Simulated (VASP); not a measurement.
Write the native input for VASP 6.6.1 that does the following.

```yaml
Task: single point
Functional: PBE
Potentials_or_basis: VASP PAW PBE potentials, release 54 (Ti_sv, Si)
Cutoff: 520 eV
k_mesh: 7 × 4 × 6
Occupations: gaussian, width 0.02 eV
Spin: no spin polarisation
Further_INCAR_settings: ALGO = Normal; EDIFF = 1e-06; NBANDS = 42
```

The structure of TiSi lies in POSCAR:

```
TiSi
1.0
    3.6180000000      0.0000000000      0.0000000000
    0.0000000000      6.4920000000      0.0000000000
    0.0000000000      0.0000000000      4.9730000000
Ti Si
4 4
Direct
    0.0000000000      0.0000000000      0.0000000000
    0.5000000000      0.0000000000      0.5000000000
    0.5000000000      0.5000000000      0.5000000000
    0.0000000000      0.5000000000      0.0000000000
    0.5000000000      0.7120000000      0.0780000000
    0.5000000000      0.2880000000      0.0780000000
    0.0000000000      0.2340000000      0.6250000000
    0.0000000000      0.7660000000      0.6250000000
```

One way to write it, as run:

INCAR

```
ALGO = Normal
EDIFF = 1E-6
ENCUT = 520
GGA = PE
ISIF = 2
ISMEAR = 0
LASPH = T
LCHARG = F
LREAL = F
LWAVE = F
NBANDS = 42
NELM = 100
PREC = Accurate
SIGMA = 0.02
```

KPOINTS

```
k-points
0
Gamma
  7 4 6
```

Potentials or basis: VASP PAW PBE potentials, release 54 (Ti_sv, Si).

Command:

```console
$ cat potpaw_PBE.54/Ti_sv/POTCAR potpaw_PBE.54/Si/POTCAR > POTCAR
$ mpirun -np 1 vasp_std > vasp.out
```

It gave:

```json
{
 "Pressure": "17.5 GPa",
 "Largest force": "3.459 eV/Å",
 "Band gap on the k mesh": "none (metal or under the smearing width)"
}
```

Caveat: so large a pressure means that the cell lies far from this level's equilibrium, or that cutoff or potentials fall short; forces of over 1 eV/Å show positions far from the minimum, so gaps and moduli don't describe the material at rest.

It took 4.3 min on 1 thread of Intel(R) Xeon(R) Platinum 8259CL CPU @ 2.50GHz (Skylake/Cascade Lake), with other jobs on the host, peak memory 0.32 GiB.
